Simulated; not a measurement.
# TiAu (Pm-3m): single point with B3LYP+D4

Aim: the single point of TiAu with B3LYP+D4.

All numbers are computed with an electronic-structure code; they aren't measurements. Logs are shortened: lines on timing, memory, paths and dates and some standing lists are left out, and cuts for length are marked.

### 1 The crystal as given

It takes space group Pm-3m (No. 221, cubic). The conventional cell has a = 3.254 Å, b = 3.254 Å, c = 3.254 Å, α = 90.00°, β = 90.00°, γ = 90.00°. Au (site symmetry m-3m) has 8 Ti at 2.82 Å as nearest neighbours. Around Ti (site symmetry m-3m) lie 8 Au at 2.82 Å.

Measurements of this composition are mostly on another form, of space group No. 51.

### 2 Single point, B3LYP+D4, spin-orbit coupling, no magnetisation

input.yaml reads:

```yaml
crystal:
  lattice:
    - [3.254, 0.0, 0.0]
    - [0.0, 3.254, 0.0]
    - [0.0, 0.0, 3.254]
  atoms:
    - { symbol: Au, position: [0.0, 0.0, 0.0] }
    - { symbol: Ti, position: [0.5, 0.5, 0.5] }
hamiltonian:
  xc: b3lyp
  pseudopotentials: { kind: paw_fr }
  dispersion: d4
magnetization:
  noncollinear: true
  spin_orbit: true
kpoints:
  mp_grid: { grid: [4, 4, 4] }
scf:
  occupations: { method: gaussian, width: 0.01 }
output:
  forces: true
  stress: true
  eigenvalues: true
  write_density: true
  write_potential: true
  elf: true
  volumetric_format: npy
```

Potentials or basis: built-in PAW.

Launch:

```bash
$ dft run input.yaml --threads 2 --pin off --max-ram 5632MiB --backend cpu --events-out ev --progress --plain --runs-dir out
```

Log:

```text
Warning: output.stress: scf.convergence.dr2_threshold = 1e-7 eV (the SCF's general default) is looser than the 2e-10 eV advised for a printed stress (1e-10 eV for each atom of the cell: 2). What an SCF threshold leaves in a stress goes as its square root, and in the free energy as the threshold itself, and one threshold admits the most on a small cell: of the crystals measured, under no hybrid functional and no lock of the moments, on runs that ended without the residual-converged pass, on stresses that held no estimate of that error, the worst erred by over 100 MPa in a component at 1e-7 eV an atom and by under 5 at 1e-10. Set scf.convergence.dr2_threshold to 2e-10 eV or tighter. The threshold is an SCF's pass mark: one that does not reach it within its budget of iterations ends unconverged, or closes short of it on a stop that the run arms, and scf.convergence.dr2_threshold's page says what that costs each kind of run
Warning: output.stress: scf.exx.energy_threshold = 1e-6 eV is looser than the 2e-8 eV advised for a stress under a hybrid functional (1e-8 eV for each atom of the cell: 2). Every SCF of the exchange loop can meet its threshold on dr2 while the loop round them stops early: no threshold on dr2 bounds what that leaves in the stress. Set scf.exx.energy_threshold to 2e-8 eV or tighter. The threshold is the loop's pass mark: a loop that does not reach it within its budget of cycles ends unconverged, and scf.exx.energy_threshold's page has the law
Warning: RAYON_NUM_THREADS=2 ignored (pool sized by the plan → 2); use --threads N
Engine: dft, aarch64-unknown-linux-gnu
Pseudopotentials: kind: paw_fr
Pseudopotential: Au, paw_fr, valence charge 19, recommended cutoff 420 eV (normal), Au.paw#standard-fr
Pseudopotential: Ti, paw_fr, valence charge 12, recommended cutoff 420 eV (normal), Ti.paw#standard-fr
Functional definition: B3LYP
  parameter a0 = 0.2
  parameter ax = 0.72
  parameter ac = 0.81
  exchange = (1 - a0 - ax)*slater_x + ax*b88_x + a0*exact_x
  correlation = (1 - ac)*vwn_rpa_c + ac*lyp_c
non-collinear run that drives no moment, with spin-orbit: no starting moment large enough to seed its density (crystal.atoms[].spin), no starting occupations that ask for one, no magnetisation constraint and no magnetic field, so the semilocal B_xc is pinned to zero
Crystal: 2 atoms, lattice volume = 34.455 Å³
Basis set: ecut = 420 eV, 691 PW (Γ), exchange–correlation on 48×48×48 points (8 copies of the dense FFT grid, shifted against one another)
Bands: 40, of which v1, the nominal top of the filled ones, is band 31 counted from 1 (30 counted from 0)
Symmetry: 48 space group operations + 48 with time reversal
Magnetic group: BNS 221.93 (UNI 1595), of the structure as read, at distance tolerance 3.3e-5 Å
k-points: 10 of 64
Projection manifold: j_resolved (fully-relativistic pseudo-atomic orbitals)
Non-local potential: Au, projectors of the file, l = 0: 3, l = 1: 4, l = 2: 4, l = 3: 2
Non-local potential: Ti, projectors of the file, l = 0: 3, l = 1: 4, l = 2: 6, l = 3: 2
PAW form: soft (Blöchl's): semilocal exchange-correlation on the pseudo side does not see the compensation charge
PAW frozen core: Au, regenerated for the run's functional, and the local potential with it (the file was generated under x = pbe(κ = 0.804, μ = 0.2195149727645171), c = pbe(β = 0.06672455060314922))
PAW frozen core: Ti, regenerated for the run's functional, and the local potential with it (the file was generated under x = pbe(κ = 0.804, μ = 0.2195149727645171), c = pbe(β = 0.06672455060314922))
PAW one-centre angular grid: Au, 590 points (default); XC on 64 Gauss nodes
PAW one-centre angular grid: Ti, 590 points (default); XC on 173 of its mesh's 2605 points in the sphere
Initial density: superposition of atomic densities (chi_scale 0.1, normalization cell, long waves kept (reshape's long-wave potential 0.00 eV rms))
Initial wavefunctions: pseudopotential atomic-orbital guess
Functional: x = 0.1 slater + 0.9 b88, c = 0.19 vwn_rpa + 0.81 lyp, warm-up for x = 0.08 slater + 0.72 b88 + 0.2 exact, c = 0.19 vwn_rpa + 0.81 lyp
SCF iter   1: F=—  HF=-15719.063890 eV  |F-HF|=—  |Δ(HF+E_count)|=         —  Δρ=5.23e-1  dr2=1.70e2  dr2_m=0.00e0 (ungated)  ethr=1.00e-1  |M|=0.00e0 ∫|m|=0.00e0 μB  |m|>n=0.0e0 m-floor=0.0e0 τ_xc=0.0e0  β_m=0.30  ⟨swp⟩=4.1  Hψ=1284  notcnv=0
preconditioner: auto → none  [insulator: Δε(μ)=0.014 eV  Ē_g=4.013 eV  σ=0.010 eV  W_gap=0.64  n_scr=6 (ndim 8)  ℏωp=24.5 eV  f_vac=0.000  D(μ)=26.29/eV (n_scr^D=948)]
SCF iter   2: F=—  HF=-15735.869906 eV  |F-HF|=—  |Δ(HF+E_count)|=    1.68e1  Δρ=3.78e-1  dr2=7.90e1  dr2_m=0.00e0 (ungated)  ethr=1.00e-1  |M|=0.00e0 ∫|m|=0.00e0 μB  |m|>n=0.0e0 m-floor=0.0e0 τ_xc=0.0e0  β_m=0.24  ⟨swp⟩=4.7  Hψ=1298  notcnv=0
SCF iter   3: F=—  HF=-15714.645816 eV  |F-HF|=—  |Δ(HF+E_count)|=    2.12e1  Δρ=2.10e-1  dr2=2.52e1  dr2_m=0.00e0 (ungated)  ethr=1.00e-1  |M|=0.00e0 ∫|m|=0.00e0 μB  |m|>n=0.0e0 m-floor=0.0e0 τ_xc=0.0e0  β_m=0.62  ⟨swp⟩=4.0  Hψ=1016  notcnv=0
iter 4 solved again at ethr=5.55e-3 eV; its pass at ethr=8.13e-2 eV (dr2=1.72e0 eV) is discarded
SCF iter   4: F=—  HF=-15708.565417 eV  |F-HF|=—  |Δ(HF+E_count)|=    6.08e0  Δρ=6.29e-2  dr2=1.72e0  dr2_m=0.00e0 (ungated)  ethr=5.55e-3  |M|=0.00e0 ∫|m|=0.00e0 μB  |m|>n=0.0e0 m-floor=0.0e0 τ_xc=0.0e0  β_m=0.48  ⟨swp⟩=2.1  Hψ=1850  notcnv=0  defer=4
SCF iter   5: F=—  HF=-15708.216943 eV  |F-HF|=—  |Δ(HF+E_count)|=   3.48e-1  Δρ=1.59e-2  dr2=1.14e-1  dr2_m=0.00e0 (ungated)  ethr=5.55e-3  |M|=0.00e0 ∫|m|=0.00e0 μB  |m|>n=0.0e0 m-floor=0.0e0 τ_xc=0.0e0  β_m=0.64  ⟨swp⟩=3.8  Hψ=926  notcnv=0
[... 79 lines left out ...]
SCF iter  12: F=—  HF=-15688.651233 eV  |F-HF|=—  |Δ(HF+E_count)|=  2.36e-11  Δρ=1.40e-7  dr2=1.13e-8  dr2_m=0.00e0 (ungated)  ethr=1.48e-12 (applied; sched 1.00e-12)  |M|=0.00e0 ∫|m|=0.00e0 μB  |m|>n=0.0e0 m-floor=0.0e0 τ_xc=0.0e0  β_m=0.86  ⟨swp⟩=2.0  Hψ=708  notcnv=0
Mixer restart at iter 12: flushing history
SCF iter  13: F=—  HF=-15688.651233 eV  |F-HF|=—  |Δ(HF+E_count)|=   2.36e-8  Δρ=3.09e-6  dr2=4.92e-9  dr2_m=0.00e0 (ungated)  ethr=2.34e-12 (applied; sched 1.00e-12)  |M|=0.00e0 ∫|m|=0.00e0 μB  |m|>n=0.0e0 m-floor=0.0e0 τ_xc=0.0e0  β_m=0.86  ⟨swp⟩=4.3  Hψ=1074  notcnv=0
SCF iter  14: F=—  HF=-15688.651234 eV  |F-HF|=—  |Δ(HF+E_count)|=   6.49e-9  Δρ=1.77e-6  dr2=2.39e-9  dr2_m=0.00e0 (ungated)  ethr=2.34e-12 (applied; sched 1.00e-12)  |M|=0.00e0 ∫|m|=0.00e0 μB  |m|>n=0.0e0 m-floor=0.0e0 τ_xc=0.0e0  β_m=0.93  ⟨swp⟩=4.0  Hψ=1076  notcnv=0
SCF iter  15: F=—  HF=-15688.651234 eV  |F-HF|=—  |Δ(HF+E_count)|=   3.77e-9  Δρ=2.65e-6  dr2=4.16e-9  dr2_m=0.00e0 (ungated)  ethr=2.26e-12 (applied; sched 1.00e-12)  |M|=0.00e0 ∫|m|=0.00e0 μB  |m|>n=0.0e0 m-floor=0.0e0 τ_xc=0.0e0  β_m=0.85  ⟨swp⟩=4.0  Hψ=1032  notcnv=0
SCF iter  16: F=—  HF=-15688.651234 eV  |F-HF|=—  |Δ(HF+E_count)|=   1.62e-9  Δρ=1.92e-6  dr2=1.84e-9  dr2_m=0.00e0 (ungated)  ethr=2.43e-12 (applied; sched 1.00e-12)  |M|=0.00e0 ∫|m|=0.00e0 μB  |m|>n=0.0e0 m-floor=0.0e0 τ_xc=0.0e0  β_m=0.64  ⟨swp⟩=4.3  Hψ=1094  notcnv=0
SCF iter  17: F=—  HF=-15688.651234 eV  |F-HF|=—  |Δ(HF+E_count)|=  3.18e-10  Δρ=1.82e-7  dr2=3.00e-11  dr2_m=0.00e0 (ungated)  ethr=2.01e-12 (applied; sched 1.00e-12)  |M|=0.00e0 ∫|m|=0.00e0 μB  |m|>n=0.0e0 m-floor=0.0e0 τ_xc=0.0e0  β_m=0.82  ⟨swp⟩=4.1  Hψ=900  notcnv=0
SCF iter  18: F=-15688.651234 eV  HF=-15688.651234 eV  |F-HF|=3.64e-12  |Δ(HF+E_count)|=  6.73e-11  Δρ=6.04e-8  dr2=3.38e-12  dr2_m=0.00e0 (ungated)  ethr=1.52e-12 (applied; sched 1.00e-12)  |M|=0.00e0 ∫|m|=0.00e0 μB  |m|>n=0.0e0 m-floor=0.0e0 τ_xc=0.0e0  ⟨swp⟩=2.3  Hψ=714  notcnv=0
SCF 6 converged in 18 iterations: F = -15688.651234 eV  dr2 = 3.38e-12
  Residual-converged pass: ⟨swp⟩=4.0  Hψ=1047  notcnv=0  max |occ|·‖R‖ = 9.2e-9 eV (tolerance 1.0e-8 eV)  dr2=3.31e-12  dr2_m=0.00e0 (ungated)  dr2_onsite=1.87e-13  max |Δocc| = 7.7e-14
hybrid outer 5: dexx = +6.791e-5 eV, tail = inf eV, Δε = 3.51e-3 eV (about 7.19e-4 eV left of the loop's levels)
Projection manifold: j_resolved (fully-relativistic pseudo-atomic orbitals)
Frozen-core exchange: fock
SCF iter   1: F=—  HF=-15688.651233 eV  |F-HF|=—  |Δ(HF+E_count)|=         —  Δρ=9.62e-7  dr2=1.53e-10  dr2_m=0.00e0 (ungated)  ethr=2.92e-10  |M|=0.00e0 ∫|m|=0.00e0 μB  |m|>n=0.0e0 m-floor=0.0e0 τ_xc=0.0e0  β_m=0.30  ⟨swp⟩=4.4  Hψ=1021  notcnv=0
preconditioner: auto → none  [insulator: Δε(μ)=0.166 eV  Ē_g=7.654 eV  σ=0.010 eV  W_gap=0.92  n_scr=6 (ndim 8)  ℏωp=24.5 eV  f_vac=0.000  D(μ)=8.13/eV (n_scr^D=170)]
SCF iter   2: F=-15688.651233 eV  HF=-15688.651233 eV  |F-HF|=6.37e-11  |Δ(HF+E_count)|=  3.38e-10  Δρ=7.75e-7  dr2=9.34e-11  dr2_m=0.00e0 (ungated)  ethr=1.69e-12 (applied; sched 1.00e-12)  |M|=0.00e0 ∫|m|=0.00e0 μB  |m|>n=0.0e0 m-floor=0.0e0 τ_xc=0.0e0  ⟨swp⟩=3.0  Hψ=756  notcnv=0
SCF 7 converged in 2 iterations: F = -15688.651233 eV  dr2 = 9.34e-11
  Residual-converged pass: ⟨swp⟩=2.0  Hψ=603  notcnv=0  max |occ|·‖R‖ = 1.9e-6 eV (tolerance 2.0e-6 eV)  dr2=9.45e-11  dr2_m=0.00e0 (ungated)  dr2_onsite=1.61e-12  max |Δocc| = 1.5e-13
hybrid outer 6: dexx = +3.427e-10 eV, tail = 4.82e-10 eV, Δε = 3.32e-5 eV (about 1.49e-5 eV left of the loop's levels), ΔF = 2.73e-25 eV/Å (tail 1.23e-25)
hybrid SCF converged: 6 outer / 46 inner (+15 warm-up), last move |dexx| = 3.43e-10 eV, tail = 4.82e-10 eV
Magnetization: |M| = 0.0000 μB,  M = (+0.0000, +0.0000, +0.0000) μB
Absolute magnetization: 0.0000 μB (∫|m|)
  site 0: m = (+0.0000, +0.0000, +0.0000) μB, |m| = 0.0000 μB  (R = 1.16 Å)
  site 1: m = (+0.0000, +0.0000, +0.0000) μB, |m| = 0.0000 μB  (R = 1.16 Å)
Free energy (F): -15688.651233 eV
Frozen-core exchange: fock
Harris-Foulkes:  -15688.651233 eV  (|F-HF|=6.37e-11)
Internal energy: -15688.650827 eV  (E = F + TS)
E sigma→0 (E₀):  -15688.651030 eV
Entropy (-TS):   -0.000407 eV (-0.203 meV/atom)
Fermi energy:    17.729628 eV
--- Per-component energies (eV) ---
  E_band       = -465.068306
  E_kinetic    = 877.685942
  E_local      = -2662.637697  (includes V_loc(G=0)·N_el)
  E_nonlocal   = 64.465517
  E_hartree    = 1121.324049
  E_xc         = -266.273641
  E_vxc        = -323.418624  (∫ρ·V_xc dr)
  E_exx        = -97.889008  (= α·E_x^exact, valence–valence)
  E_paw        = -10743.074234  (= ΣΔE_a)
  E_vpaw       = -468.034801  (= ΣTr[D̂ρ^β])
  E_aug_tail   = 0.001352  (compensation charges beyond the density's cutoff)
  E_ewald      = -3979.413339
  E_disp       = -1.379997  (pairwise vdW)
  E_core_change = -1.459771  (= ΣΔE_core)
  E_smearing   = -0.000407  (= −TS)
  E_closure    = 0.000000  (closes the sum)
  Σ components = -15688.651233   (vs F -15688.651233, Δ=0.00e0)
--- Forces (eV/Å), atoms counted from 1 ---
  atom   1  Au     0.00000000    -0.00000000     0.00000000
  atom   2  Ti    -0.00000000     0.00000000     0.00000000
  max |Σ_I F_I| component: 2.63e-25 eV/Å
--- Stress (GPa, compression-positive) ---
       -4.433805       0.000000       0.000000
        0.000000      -4.433805       0.000000
        0.000000       0.000000      -4.433805
  P = ⅓ Tr σ = -4.4338 GPa (-44.338 kbar)
--- Band table (eV; the first three rows and the last of 10) ---
  k-point 0: bands = ["-92.5864", "-92.5864", "-55.3858", "-55.3858", "-43.9007", "-43.9007", "-38.5943", "-38.5943", "-38.5943", "-38.5943", "-19.2759", "-19.2759", "-18.6598", "-18.6598", "-18.6598", "-18.6598", "7.7700", "7.7700", "9.7954", "9.7954", "9.7954", "9.7954", "11.9869", "11.9869", "11.9869", "11.9869", "12.7511", "12.7511", "18.3534", "18.3534", "18.3534", "18.3534", "20.4579", "20.4579", "20.4579", "20.4579", "20.5280", "20.5280", "24.0257", "24.0257"]
  k-point 1: bands = ["-92.5866", "-92.5866", "-55.3878", "-55.3878", "-43.8954", "-43.8954", "-38.6077", "-38.6077", "-38.5928", "-38.5928", "-19.3007", "-19.3007", "-18.7136", "-18.7136", "-18.6576", "-18.6576", "8.8365", "8.8365", "10.0178", "10.0178", "10.3426", "10.3426", "11.9142", "11.9142", "12.0275", "12.0275", "12.7089", "12.7089", "17.3559", "17.3559", "18.0474", "18.0474", "19.2359", "19.2359", "19.3394", "19.3394", "20.1934", "20.1934", "21.8227", "21.8227"]
  k-point 2: bands = ["-92.5861", "-92.5861", "-55.3889", "-55.3889", "-43.8901", "-43.8901", "-38.6182", "-38.6182", "-38.5909", "-38.5909", "-19.3294", "-19.3294", "-18.7594", "-18.7594", "-18.6576", "-18.6576", "9.8486", "9.8486", "10.2490", "10.2490", "11.3483", "11.3483", "12.0112", "12.0112", "12.7773", "12.7773", "13.0623", "13.0623", "14.5186", "14.5186", "16.6385", "16.6385", "18.4315", "18.4315", "18.5790", "18.5790", "19.8989", "19.8989", "21.1157", "21.1157"]
  k-point 9: bands = ["-92.5853", "-92.5853", "-55.3957", "-55.3957", "-43.8651", "-43.8651", "-38.6302", "-38.6302", "-38.6302", "-38.6302", "-19.3847", "-19.3847", "-18.7814", "-18.7814", "-18.7814", "-18.7814", "10.1766", "10.1766", "10.1766", "10.1766", "11.1859", "11.1859", "13.2930", "13.2930", "13.2930", "13.2930", "14.6104", "14.6104", "15.4200", "15.4200", "15.4200", "15.4200", "20.5461", "20.5461", "20.7497", "20.7497", "20.7497", "20.7497", "25.5320", "25.5320"]
```

It took 1.7 min on 2 threads of Arm Neoverse V1, shared host; peak memory 0.98 GiB.

Results:

```
Free energy            : -15688.6512 eV
Pressure               : -4.4 GPa
Band gap on the k mesh : none (metal or under the smearing width)
```

Levels at points of the mesh, in eV from the Fermi level:
```
              k point  band 29  band 30  band 31  band 32  band 33  band 34
   (0.00, 0.00, 0.00)     0.62     0.62     0.62     0.62     2.73     2.73
  (0.00, 0.00, -0.50)    -3.21    -3.21    -1.09    -1.09     0.70     0.70
 (0.00, -0.50, -0.50)    -1.25    -1.25     0.16     0.16     1.12     1.12
(-0.50, -0.50, -0.50)    -2.31    -2.31    -2.31    -2.31     2.82     2.82
```

Caveat: the k mesh is coarse (spacing up to 0.48 Å⁻¹), so the values aren't converged, least of all with exact exchange; pairwise dispersion overbinds metals, which lowers pressure and volume; the PAW data sets come from PBE, with cores solved anew for the run's functional, which leaves a small shift of forces and pressure; the thresholds are loose for stress.
